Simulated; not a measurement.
**SnAs: enthalpy under pressure, worked through**

Theory: DFT PBE, scalar-relativistic, plane waves, PAW. (420 eV cutoff, 12×12×12 k-mesh, Gaussian smearing of 0.10 eV, no spin polarisation)

Reference structure (relaxed):

```xyz
2
Lattice="0.0000 2.9012 2.9012 2.9012 0.0000 2.9012 2.9012 2.9012 0.0000" Properties=species:S:1:pos:R:3 pbc="T T T"
Sn    0.0000    0.0000    0.0000
As    2.9012    2.9012    2.9012
```

Cell and atoms were relaxed at each target pressure within the start's symmetry (Fm-3m), at zero temperature; other phases can be more stable under pressure. H = E + PV with P the target; E is the free energy at the smearing used, whose derivative the pressure is, per atom and counted from zero pressure. The mesh named is that at zero pressure; some other pressures ran on another.

A cell with an odd number of electrons and no spin polarisation is a metal by construction and may be lower with spin.

```csv
P (GPa),V (Å³/atom),E − E0 (meV),H − H0 (meV)
0,24.420,0.0,0.0
1,24.068,1.1,151.4
4,23.121,15.6,592.8
12,21.315,102.5,1699.0
25,19.441,314.2,3347.8
50,17.265,807.1,6195.1
90,15.281,1651.8,10235.9
```

**Question.** Thermodynamics gives dH/dP = V along a relaxed path. Integrate V over P by the trapezoid rule and compare with the computed enthalpies.

**Answer.** With 1 eV/Å³ = 160.22 GPa, each step adds the mean volume times ΔP / 160.22:
```tsv
P (GPa)	∫V dP (meV)	H − H0 (meV)	difference (meV)
1	151.3	151.4	0.0
4	593.1	592.8	0.3
12	1702.5	1699.0	3.5
25	3356.0	3347.8	8.2
50	6219.8	6195.1	24.7
90	10282.5	10235.9	46.6
```

V(P) curves upward, so the trapezoid rule runs high; integrating a smooth curve through the same points puts that excess at about 48.2 meV at 90 GPa, against the 46.6 meV found.

**Question.** At 90 GPa, how much of the enthalpy change is stored energy and how much is the PV term?

**Answer.** E rises by 1652 meV/atom and PV is 90 × 15.281 / 160.22 = 8584 meV/atom, so PV makes 84 % of ΔH. So between rival structures at high pressure a small difference in volume can outweigh the difference in energy: 1 % of this volume is worth 85.8 meV/atom at this pressure.

**Question.** What bulk modulus do the lowest pressures give?

**Answer.** From the pressures that the runs reached, -1.00 GPa (24.845 Å³) and 1.00 GPa (24.068 Å³), B = −ΔP/Δln V = 2.00 / 0.0318 = 63 GPa, a mean over that range.

Time and hardware: 8 of the runs behind this (inputs of 2 atoms) took 10 to 17 s of wall time each (median 13 s), on 1 to 2 threads of Intel Xeon Platinum 8375C (Ice Lake), where recorded. For example: PBE cell relaxation, 14 s on 2 threads. Some hosts were shared with other jobs. The program was a development build.
